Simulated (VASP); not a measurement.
# Pd (P6_3/mmc) in VASP: notebook, part 2 of 2

VASP 6.6.1. The steps go on from the part before.

## Step 4: Equation of state, PBEsol, 15.22 Å³/atom (volume scaled by 0.98)

INCAR

```
ALGO = Normal ; EDIFF = 1E-7
ENCUT = 520 ; GGA = PS
ISIF = 2 ; ISMEAR = -1
LASPH = True ; LCHARG = False
LREAL = False ; LWAVE = False
NBANDS = 17 ; NELM = 100
PREC = Accurate ; SIGMA = 0.05
```

KPOINTS

```
k-points
0
Gamma
  11 11 6
```

POSCAR

```
Pd
1.0
    2.7649821671      0.0000000000      0.0000000000
   -1.3824910836      2.3945447978      0.0000000000
    0.0000000000      0.0000000000      4.5978256680
Pd
2
Direct
    0.3333333333      0.6666666667      0.2500000000
    0.6666666667      0.3333333333      0.7500000000
```

Started as:

```sh
> cat potpaw_PBE.64/Pd/POTCAR > POTCAR
> mpirun -np 1 vasp_std > vasp.out
```

Wall time 19 s (1 thread of Intel Xeon Platinum 8259CL at 2.50GHz (Skylake/Cascade Lake), shared host); peak memory 0.17 GiB.

The run converged. Its results:

```
Free energy            : -11.8268 eV
Pressure               : -7.6 GPa
Band gap on the k mesh : none (metal or under the smearing width)
```

Caveat: the PAW data sets were made with another functional, which shifts forces and pressure a little.

## Step 5: Equation of state, PBEsol, 15.84 Å³/atom (volume scaled by 1.02)

INCAR is that of step 4.

KPOINTS is that of step 4.

POSCAR

```
Pd
1.0
    2.8021004509      0.0000000000      0.0000000000
   -1.4010502255      2.4266901745      0.0000000000
    0.0000000000      0.0000000000      4.6595488139
Pd
2
Direct
    0.3333333333      0.6666666667      0.2500000000
    0.6666666667      0.3333333333      0.7500000000
```

Started as:

```sh
> cat potpaw_PBE.64/Pd/POTCAR > POTCAR
> mpirun -np 1 vasp_std > vasp.out
```

Wall time 20 s (1 thread of Intel Xeon Platinum 8259CL at 2.50GHz (Skylake/Cascade Lake), shared host); peak memory 0.17 GiB.

It converged, with:

```
Free energy            : -11.7460 eV
Pressure               : -13.2 GPa
Band gap on the k mesh : none (metal or under the smearing width)
```

Caveat: the PAW data sets were made with another functional, which shifts forces and pressure a little.

## Step 6: Equation of state, PBEsol, 16.15 Å³/atom (volume scaled by 1.04)

INCAR is that of step 5.

KPOINTS is that of step 5.

POSCAR

```
Pd
1.0
    2.8202964182      0.0000000000      0.0000000000
   -1.4101482091      2.4424483444      0.0000000000
    0.0000000000      0.0000000000      4.6898064722
Pd
2
Direct
    0.3333333333      0.6666666667      0.2500000000
    0.6666666667      0.3333333333      0.7500000000
```

Potentials or basis: VASP PAW PBE potentials, release 64 (Pd).

Started as:

```sh
> cat potpaw_PBE.64/Pd/POTCAR > POTCAR
> mpirun -np 1 vasp_std > vasp.out
```

Run time: 20 s. Hardware: 1 thread of Intel Xeon Platinum 8259CL at 2.50GHz (Skylake/Cascade Lake), shared host; peak memory 0.17 GiB.

Results (log left out):

| Item | Value |
| --- | --- |
| Free energy | -11.6907 eV |
| Pressure | -15.5 GPa |
| Band gap on the k mesh | none (metal or under the smearing width) |

Caveat: the PAW data sets were made with another functional, which shifts forces and pressure a little.

## Step 7: Equation of state, PBEsol, 16.46 Å³/atom (volume scaled by 1.06)

INCAR is that of step 6.

KPOINTS is that of step 6.

POSCAR

```
Pd
1.0
    2.8382605740      0.0000000000      0.0000000000
   -1.4191302870      2.4580057597      0.0000000000
    0.0000000000      0.0000000000      4.7196786564
Pd
2
Direct
    0.3333333333      0.6666666667      0.2500000000
    0.6666666667      0.3333333333      0.7500000000
```

Started as:

```sh
> cat potpaw_PBE.64/Pd/POTCAR > POTCAR
> mpirun -np 1 vasp_std > vasp.out
```

Run time: 20 s. Hardware: 1 thread of Intel Xeon Platinum 8259CL at 2.50GHz (Skylake/Cascade Lake), shared host; peak memory 0.17 GiB.

It converged, with:

| Property | Result |
| --- | --- |
| Free energy | -11.6272 eV |
| Pressure | -17.4 GPa |
| Band gap on the k mesh | none (metal or under the smearing width) |

Caveat: the PAW data sets were made with another functional, which shifts forces and pressure a little.

## Step 8: Equation of state, PBEsol

No new run: the results of the series are fitted here.

Results:

```
Equilibrium volume                        : 14.60 Å³/atom (rough: see the caveat)
Bulk modulus at fixed shape and positions : 202 GPa (rough)
```

Energy against volume, from the lowest point:
```tsv
volume (Å³/atom)	energy (meV/atom)
14.600	0.00
14.910	3.87
15.221	15.00
15.531	32.46
15.842	55.39
16.153	83.06
16.463	114.79
```

Caveat: the minimum lies near or beyond the end of the volumes run; the cell was scaled at fixed shape and fractional positions, which overstates the stiffness of a crystal with free parameters, most of all of layers and chains; the PAW data sets were made with another functional, which shifts forces and pressure a little.

## Step 9: Equation of state, PBE, 14.60 Å³/atom (volume scaled by 0.94)

INCAR

```
SYSTEM = Pd
PREC = Accurate
ENCUT = 520
EDIFF = 1E-7
ISMEAR = -1
SIGMA = 0.05
LREAL = .False.
LASPH = .True.
NELM = 100
ALGO = Normal
ISIF = 2
LWAVE = .False.
LCHARG = .False.
GGA = PE
NBANDS = 17
```

KPOINTS

```
Automatic mesh
0
Gamma
  11 11 6
  0 0 0
```

POSCAR

```
Pd
1.0
    2.7268396102      0.0000000000      0.0000000000
   -1.3634198051      2.3615123745      0.0000000000
    0.0000000000      0.0000000000      4.5343992815
Pd
2
Direct
    0.3333333333      0.6666666667      0.2500000000
    0.6666666667      0.3333333333      0.7500000000
```

Potentials or basis: VASP PAW PBE potentials, release 64 (Pd).

Started as:

```sh
> cat potpaw_PBE.64/Pd/POTCAR > POTCAR
> mpirun -np 1 vasp_std > vasp.out
```

Wall time 21 s (1 thread of Intel Xeon Platinum 8488C (Sapphire Rapids), shared host); peak memory 0.15 GiB.

The run converged. Its results:

```yaml
Free_energy: -10.3327 eV
Pressure: 9.9 GPa
Band_gap_on_the_k_mesh: none (metal or under the smearing width)
```

## Step 10: Equation of state, PBE, 14.91 Å³/atom (volume scaled by 0.96)

INCAR

```
SYSTEM = Pd
PREC = Accurate ; ENCUT = 520
EDIFF = 1E-7 ; ISMEAR = -1
SIGMA = 0.05 ; LREAL = .FALSE.
LASPH = .TRUE. ; NELM = 60
ALGO = Normal ; ISIF = 2
LWAVE = .FALSE. ; LCHARG = .FALSE.
GGA = PE ; NBANDS = 17
```

KPOINTS

```
Automatic mesh
0
G
  11 11 6
  0 0 0
```

POSCAR

```
Pd
1.0
    2.7460433387      0.0000000000      0.0000000000
   -1.3730216694      2.3781432912      0.0000000000
    0.0000000000      0.0000000000      4.5663327230
Pd
2
Direct
    0.3333333333      0.6666666667      0.2500000000
    0.6666666667      0.3333333333      0.7500000000
```

Started as:

```sh
> cat potpaw_PBE.64/Pd/POTCAR > POTCAR
> mpirun -np 1 vasp_std > vasp.out
```

It took 20 s on 1 thread of Intel Xeon Platinum 8488C (Sapphire Rapids), shared host; peak memory 0.15 GiB.

It converged, with:

- Free energy: -10.3627 eV
- Pressure: 5.5 GPa
- Band gap on the k mesh: none (metal or under the smearing width)

## Step 11: Equation of state, PBE, 15.22 Å³/atom (volume scaled by 0.98)

INCAR

```
SYSTEM = Pd
PREC = Accurate ; ENCUT = 520
EDIFF = 1E-7 ; ISMEAR = -1
SIGMA = 0.05 ; LREAL = .False.
LASPH = .True. ; NELM = 100
ALGO = Normal ; ISIF = 2
LWAVE = .False. ; LCHARG = .False.
GGA = PE ; NBANDS = 17
```

KPOINTS

```
Automatic mesh
0
Gamma
  11 11 6
  0 0 0
```

POSCAR

```
Pd
1.0
    2.7649821671      0.0000000000      0.0000000000
   -1.3824910836      2.3945447978      0.0000000000
    0.0000000000      0.0000000000      4.5978256680
Pd
2
Direct
    0.3333333333      0.6666666667      0.2500000000
    0.6666666667      0.3333333333      0.7500000000
```

Started as:

```sh
> cat potpaw_PBE.64/Pd/POTCAR > POTCAR
> mpirun -np 1 vasp_std > vasp.out
```

Run time: 23 s. Hardware: 1 thread of Intel Xeon Platinum 8488C (Sapphire Rapids), shared host; peak memory 0.16 GiB.

The run converged. Its results:

| Quantity | Value |
| --- | --- |
| Free energy | -10.3769 eV |
| Pressure | 1.7 GPa |
| Band gap on the k mesh | none (metal or under the smearing width) |

## Step 12: Equation of state, PBE, 15.84 Å³/atom (volume scaled by 1.02)

INCAR

```
SYSTEM = Pd
PREC = Accurate ; ENCUT = 520
EDIFF = 1E-7 ; ISMEAR = -1
SIGMA = 0.05 ; LREAL = .FALSE.
LASPH = .TRUE. ; NELM = 100
ALGO = Normal ; ISIF = 2
LWAVE = .FALSE. ; LCHARG = .FALSE.
GGA = PE ; NBANDS = 17
```

KPOINTS

```
regular mesh
0
G
  11 11 6
  0 0 0
```

POSCAR

```
Pd
1.0
    2.8021004509      0.0000000000      0.0000000000
   -1.4010502255      2.4266901745      0.0000000000
    0.0000000000      0.0000000000      4.6595488139
Pd
2
Direct
    0.3333333333      0.6666666667      0.2500000000
    0.6666666667      0.3333333333      0.7500000000
```

Potentials or basis: VASP PAW PBE potentials, release 64 (Pd).

Started as:

```sh
> cat potpaw_PBE.64/Pd/POTCAR > POTCAR
> mpirun -np 1 vasp_std > vasp.out
```

Wall time 23 s (1 thread of Intel Xeon Platinum 8488C (Sapphire Rapids), shared host); peak memory 0.16 GiB.

Results (log left out):

| Quantity | Value |
| --- | --- |
| Free energy | -10.3655 eV |
| Pressure | -4.5 GPa |
| Band gap on the k mesh | none (metal or under the smearing width) |

## Step 13: Equation of state, PBE, 16.15 Å³/atom (volume scaled by 1.04)

INCAR

```
SYSTEM = Pd
ALGO = Normal
EDIFF = 1E-7
ENCUT = 520
GGA = PE
ISIF = 2
ISMEAR = -1
LASPH = .True.
LCHARG = .False.
LREAL = .False.
LWAVE = .False.
NBANDS = 17
NELM = 60
PREC = Accurate
SIGMA = 0.05
```

KPOINTS

```
k-points
0
Gamma
  11 11 6
  0 0 0
```

POSCAR

```
Pd
1.0
    2.8202964182      0.0000000000      0.0000000000
   -1.4101482091      2.4424483444      0.0000000000
    0.0000000000      0.0000000000      4.6898064722
Pd
2
Direct
    0.3333333333      0.6666666667      0.2500000000
    0.6666666667      0.3333333333      0.7500000000
```

Started as:

```sh
> cat potpaw_PBE.64/Pd/POTCAR > POTCAR
> mpirun -np 1 vasp_std > vasp.out
```

Run time: 24 s. Hardware: 1 thread of Intel Xeon Platinum 8488C (Sapphire Rapids), shared host; peak memory 0.17 GiB.

Results (log left out):

* Free energy: -10.3431 eV
* Pressure: -7.1 GPa
* Band gap on the k mesh: none (metal or under the smearing width)

## Step 14: Equation of state, PBE, 16.46 Å³/atom (volume scaled by 1.06)

INCAR

```
ALGO = Normal
EDIFF = 1E-7
ENCUT = 520
GGA = PE
ISIF = 2
ISMEAR = -1
LASPH = T
LCHARG = F
LREAL = F
LWAVE = F
NBANDS = 17
NELM = 100
PREC = Accurate
SIGMA = 0.05
```

KPOINTS

```
k-points
0
Gamma
  11 11 6
```

POSCAR

```
Pd
1.0
    2.8382605740      0.0000000000      0.0000000000
   -1.4191302870      2.4580057597      0.0000000000
    0.0000000000      0.0000000000      4.7196786564
Pd
2
Direct
    0.3333333333      0.6666666667      0.2500000000
    0.6666666667      0.3333333333      0.7500000000
```

Started as:

```sh
> cat potpaw_PBE.64/Pd/POTCAR > POTCAR
> mpirun -np 1 vasp_std > vasp.out
```

Wall time 20 s (1 thread of Intel Xeon Platinum 8488C (Sapphire Rapids), shared host); peak memory 0.17 GiB.

Results (log left out):

```yaml
Free_energy: -10.3115 eV
Pressure: -9.3 GPa
Band_gap_on_the_k_mesh: none (metal or under the smearing width)
```

## Step 15: Equation of state, PBE

Potentials or basis: VASP PAW PBE potentials, release 64 (Pd).

No new run: the results of the series are fitted here.

Results:

```
Equilibrium volume                        : 15.38 Å³/atom
Bulk modulus at fixed shape and positions : 165 GPa
Pressure derivative of the bulk modulus   : 5.6
```

Energy against volume, from the lowest point:
```csv
volume (Å³/atom),energy (meV/atom)
14.600,22.26
14.910,7.26
15.221,0.17
15.531,0.00
15.842,5.88
16.153,17.06
16.463,32.86
```

Caveat: the cell was scaled at fixed shape and fractional positions, which overstates the stiffness of a crystal with free parameters, most of all of layers and chains.
